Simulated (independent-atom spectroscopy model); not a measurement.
## Neutron scattering length density of Ti₃Ni₄

Material: Ti₃Ni₄, density 6.891 g/cm³ (from a cell in the Crystallography Open Database). Calculated from tabulated bound coherent scattering lengths (real part) and cross sections, with absorption scaled as 1/v; nuclear scattering only.

Input settings:

```yaml
task: "neutron"
elements: ["Ti", "Ni"]
counts: [3, 4]
density: 6.891   # g/cm^3
wavelength: 4.0   # A
hydrogen: "none present"
```

Wavelength 4 Å.

| Quantity | Value |
| --- | --- |
| Scattering length density | 3.41 × 10⁻⁶ Å⁻² |
| Critical q | 0.0131 Å⁻¹ |
| Absorption coefficient | 0.884 cm⁻¹ |
| Incoherent coefficient | 0.322 cm⁻¹ |
| N × coherent cross section (no crystal structure) | 0.632 cm⁻¹ |
| 1/e length, absorption and incoherent | 8.29 mm |
| X-ray scattering length density at Cu Kα (rₑNΣf₁, Henke) | 51.5 × 10⁻⁶ Å⁻² |
